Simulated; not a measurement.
MnNi3 (Pm-3m); volume scaled by 0.74.

```yaml
crystal:
  lattice:
    - [3.24988, 0.00000, 0.00000]
    - [0.00000, 3.24988, 0.00000]
    - [0.00000, 0.00000, 3.24988]
  atoms:
    - { symbol: Mn, position: [0.00000, 0.00000, 0.00000] }
    - { symbol: Ni, position: [0.00000, 0.50000, 0.50000] }
    - { symbol: Ni, position: [0.50000, 0.00000, 0.50000] }
    - { symbol: Ni, position: [0.50000, 0.50000, 0.00000] }
```

The reference geometry is a structure as deposited in COD; nothing is relaxed.

Settings: PBE, 8×8×8 k mesh, Fermi–Dirac smearing of 0.03 eV. PAW means the program on its default frozen-core files. Site moments are integrated in spheres about the atoms. Start moments (μB): Mn1 4, Ni2 1.5, Ni3 1.5, Ni4 1.5.

The self-consistent cycle went as follows.

```json
{"iteration": "1", "Harris–Foulkes energy less the last (meV)": "874.328", "density residual (eV)": "9.7e-01", "M (μB)": "4.7193", "∫|m| (μB)": "4.8717"}
{"iteration": "2", "Harris–Foulkes energy less the last (meV)": "588.920", "density residual (eV)": "1.2e-01", "M (μB)": "4.6897", "∫|m| (μB)": "4.8819"}
{"iteration": "3", "Harris–Foulkes energy less the last (meV)": "369.249", "density residual (eV)": "1.3e-01", "M (μB)": "4.4947", "∫|m| (μB)": "4.7093"}
{"iteration": "4", "Harris–Foulkes energy less the last (meV)": "226.547", "density residual (eV)": "2.5e-02", "M (μB)": "4.4252", "∫|m| (μB)": "4.6565"}
{"iteration": "5", "Harris–Foulkes energy less the last (meV)": "129.235", "density residual (eV)": "1.6e-02", "M (μB)": "4.3672", "∫|m| (μB)": "4.6128"}
{"iteration": "6", "Harris–Foulkes energy less the last (meV)": "84.377", "density residual (eV)": "1.6e-02", "M (μB)": "4.1981", "∫|m| (μB)": "4.4595"}
{"iteration": "7", "Harris–Foulkes energy less the last (meV)": "57.336", "density residual (eV)": "4.4e-03", "M (μB)": "4.1255", "∫|m| (μB)": "4.3921"}
{"iteration": "8", "Harris–Foulkes energy less the last (meV)": "39.539", "density residual (eV)": "3.6e-03", "M (μB)": "4.0878", "∫|m| (μB)": "4.3557"}
{"iteration": "9", "Harris–Foulkes energy less the last (meV)": "29.219", "density residual (eV)": "1.6e-03", "M (μB)": "3.9978", "∫|m| (μB)": "4.2682"}
{"iteration": "10", "Harris–Foulkes energy less the last (meV)": "21.856", "density residual (eV)": "6.1e-04", "M (μB)": "3.9461", "∫|m| (μB)": "4.2153"}
{"iteration": "11", "Harris–Foulkes energy less the last (meV)": "0.644", "density residual (eV)": "9.5e-02", "M (μB)": "3.6152", "∫|m| (μB)": "3.8806"}
{"iteration": "12", "Harris–Foulkes energy less the last (meV)": "2.069", "density residual (eV)": "6.4e-04", "M (μB)": "3.5420", "∫|m| (μB)": "3.7942"}
{"iteration": "13", "Harris–Foulkes energy less the last (meV)": "0.333", "density residual (eV)": "1.2e-03", "M (μB)": "3.4944", "∫|m| (μB)": "3.7285"}
{"iteration": "14", "Harris–Foulkes energy less the last (meV)": "0.010", "density residual (eV)": "1.6e-04", "M (μB)": "3.4909", "∫|m| (μB)": "3.7125"}
{"iteration": "15", "Harris–Foulkes energy less the last (meV)": "0.002", "density residual (eV)": "7.9e-05", "M (μB)": "3.4850", "∫|m| (μB)": "3.7046"}
{"iteration": "16", "Harris–Foulkes energy less the last (meV)": "0.001", "density residual (eV)": "2.8e-06", "M (μB)": "3.4777", "∫|m| (μB)": "3.6960"}
{"iteration": "17", "Harris–Foulkes energy less the last (meV)": "0.000", "density residual (eV)": "1.3e-05", "M (μB)": "3.4817", "∫|m| (μB)": "3.7007"}
{"iteration": "18", "Harris–Foulkes energy less the last (meV)": "0.000", "density residual (eV)": "5.9e-08", "M (μB)": "3.4807", "∫|m| (μB)": "3.6993"}
{"iteration": "19", "Harris–Foulkes energy less the last (meV)": "0.000", "density residual (eV)": "1.2e-09", "M (μB)": "3.4811", "∫|m| (μB)": "3.6998"}
```

Site moments (μB): Mn1 2.33, Ni2 0.37, Ni3 0.37, Ni4 0.37. Cell moment 3.48 μB.

Under strong compression frozen cores are worth checking against an all-electron run. The runs typed with the search for lower states off end where their start leads. These are results for the start and cell typed. The real compound can order otherwise, in a larger cell, or not at all, since semilocal functionals at zero temperature often overstate magnetism.

Timing: the run behind this (4 atoms in its input) took 4 s of wall time on 2 threads of Intel Xeon 6975P-C (Granite Rapids), with a peak memory of 0.45 GiB. Launch command: `dft run input.yaml --threads 2 --pin off --max-ram 6144MiB --backend cpu --events-out ev --progress --plain --runs-dir out`. The host was shared, and the program was a development build.
